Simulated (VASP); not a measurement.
# MP2 pressure from two volumes: does this mistake matter? (orbitals not made real for the Laplace algorithm)

Each of these inputs has this fault, where another one for the same material works. The last column compares the two results.

| Material | What happens |
|---|---|
| BN, F-43m (no. 216) | little changes: MP2 pressure within 0.5 GPa |
| LiH, Fm-3m (no. 225) | little changes: MP2 pressure within 0.17 GPa |
| MgSe, Fm-3m (no. 225) | little changes: MP2 pressure within 0.5 GPa |
| BAs, F-43m (no. 216) | little changes: MP2 pressure within 0.5 GPa |
| LiF, Fm-3m (no. 225) | little changes: MP2 pressure within 0.17 GPa |
| AlP, F-43m (no. 216) | little changes: MP2 pressure within 0.5 GPa |
| BeTe, F-43m (no. 216) | little changes: MP2 pressure within 0.5 GPa |

In all the cases run it changes little. For BN: the run ends normally, and stays near the working input's results: MP2 pressure within 0.5 GPa.

The input for BN that works:

INCAR.step1:
```
SYSTEM = BN
ISMEAR = 0
SIGMA = 0.01
EDIFF = 1E-7
PREC = Accurate
LASPH = .True.
LREAL = .False.
LCHARG = .False.
ENCUT = 400
GGA = PE
LWAVE = .True.
ALGO = Normal
```

INCAR.step2:
```
SYSTEM = BN
ISMEAR = 0
SIGMA = 0.01
EDIFF = 1E-6
PREC = Accurate
LASPH = .True.
LREAL = .False.
LCHARG = .False.
ENCUT = 400
GGA = PE
LHFCALC = .True.
AEXX = 1.0
ALDAC = 0.0
AGGAC = 0.0
HFRCUT = -1
PRECFOCK = Fast
ALGO = All
LWAVE = .False.
KPAR = 8
```

INCAR.step3:
```
SYSTEM = BN
ISMEAR = 0
SIGMA = 0.01
EDIFF = 1E-6
PREC = Accurate
LASPH = .True.
LREAL = .False.
LCHARG = .False.
ENCUT = 400
GGA = PE
LWAVE = .True.
ALGO = Normal
```

INCAR.step4:
```
SYSTEM = BN
ISMEAR = 0
SIGMA = 0.01
EDIFF = 1E-7
PREC = Accurate
LASPH = .True.
LREAL = .False.
LCHARG = .False.
ENCUT = 400
GGA = PE
LHFCALC = .True.
AEXX = 1.0
ALDAC = 0.0
AGGAC = 0.0
HFRCUT = -1
PRECFOCK = Fast
LORBITALREAL = .True.
ALGO = All
LWAVE = .True.
```

INCAR.step5, as INCAR.step4 but for:
```
- EDIFF = 1E-7
- ALGO = All
+ EDIFF = 1E-8
+ ALGO = Exact
+ NELM = 1
+ NBANDS = 222
```

INCAR.step6, as INCAR.step5 but for:
```
- HFRCUT = -1
- ALGO = Exact
- NELM = 1
- NBANDS = 222
- LWAVE = .True.
+ ALGO = ACFDTRK
+ NOMEGA = 6
+ LMP2LT = .True.
+ KPAR = 4
+ NBANDS = 224
+ LWAVE = .False.
```

INCAR.step11, as INCAR.step6 but for:
```
- ALGO = ACFDTRK
- NOMEGA = 6
- LMP2LT = .True.
- KPAR = 4
- NBANDS = 224
- LWAVE = .False.
+ HFRCUT = -1
+ ALGO = Exact
+ NELM = 1
+ NBANDS = 229
+ LWAVE = .True.
```

INCAR.step12, as INCAR.step11 but for:
```
- HFRCUT = -1
- ALGO = Exact
- NELM = 1
- NBANDS = 229
- LWAVE = .True.
+ ALGO = ACFDTRK
+ NOMEGA = 6
+ LMP2LT = .True.
+ KPAR = 4
+ NBANDS = 232
+ LWAVE = .False.
```

KPOINTS.step1:
```
Automatic mesh
0
Gamma
  4 4 4
  0 0 0
```

KPOINTS.step3:
```
Automatic mesh
0
Gamma
  2 2 2
  0 0 0
```

POSCAR.step1:
```
BN
1.0
    0.0000000000      1.7946866064      1.7946866064
    1.7946866064      0.0000000000      1.7946866064
    1.7946866064      1.7946866064      0.0000000000
N B
1 1
Direct
    0.2500000000      0.2500000000      0.2500000000
    0.0000000000      0.0000000000      0.0000000000
```

POSCAR.step7:
```
BN
1.0
    0.0000000000      1.8309526724      1.8309526724
    1.8309526724      0.0000000000      1.8309526724
    1.8309526724      1.8309526724      0.0000000000
N B
1 1
Direct
    0.2500000000      0.2500000000      0.2500000000
    0.0000000000      0.0000000000      0.0000000000
```

Commands (each step's output is kept before the next begins):
```
cat potpaw_PBE.64/N_GW/POTCAR potpaw_PBE.64/B_GW/POTCAR > POTCAR
cp INCAR.step1 INCAR
cp KPOINTS.step1 KPOINTS
cp POSCAR.step1 POSCAR
mpirun -np 8 vasp_std > vasp.out
cp INCAR.step2 INCAR
mpirun -np 8 vasp_std > vasp.out
rm WAVECAR CHG
cp INCAR.step3 INCAR
cp KPOINTS.step3 KPOINTS
mpirun -np 8 vasp_std > vasp.out
cp INCAR.step4 INCAR
mpirun -np 8 vasp_std > vasp.out
cp INCAR.step5 INCAR
mpirun -np 8 vasp_std > vasp.out
cp INCAR.step6 INCAR
mpirun -np 8 vasp_std > vasp.out
rm WAVECAR CHG
cp INCAR.step1 INCAR
cp KPOINTS.step1 KPOINTS
cp POSCAR.step7 POSCAR
mpirun -np 8 vasp_std > vasp.out
cp INCAR.step2 INCAR
mpirun -np 8 vasp_std > vasp.out
rm WAVECAR CHG
cp INCAR.step3 INCAR
cp KPOINTS.step3 KPOINTS
mpirun -np 8 vasp_std > vasp.out
cp INCAR.step4 INCAR
mpirun -np 8 vasp_std > vasp.out
cp INCAR.step11 INCAR
mpirun -np 8 vasp_std > vasp.out
cp INCAR.step12 INCAR
mpirun -np 8 vasp_std > vasp.out
```

Changes against the working input:
```
(steps 4 and 5 and 6 and 10 and 11 and 12)
- LORBITALREAL = True
```

Cost: 21 timed runs behind this (inputs of 2 atoms) needed 26 s to 2.9 h of wall time each (median 5.5 min), on 4 to 8 MPI ranks of various AMD EPYC and Intel Xeon processors. The hosts were shared with other jobs.
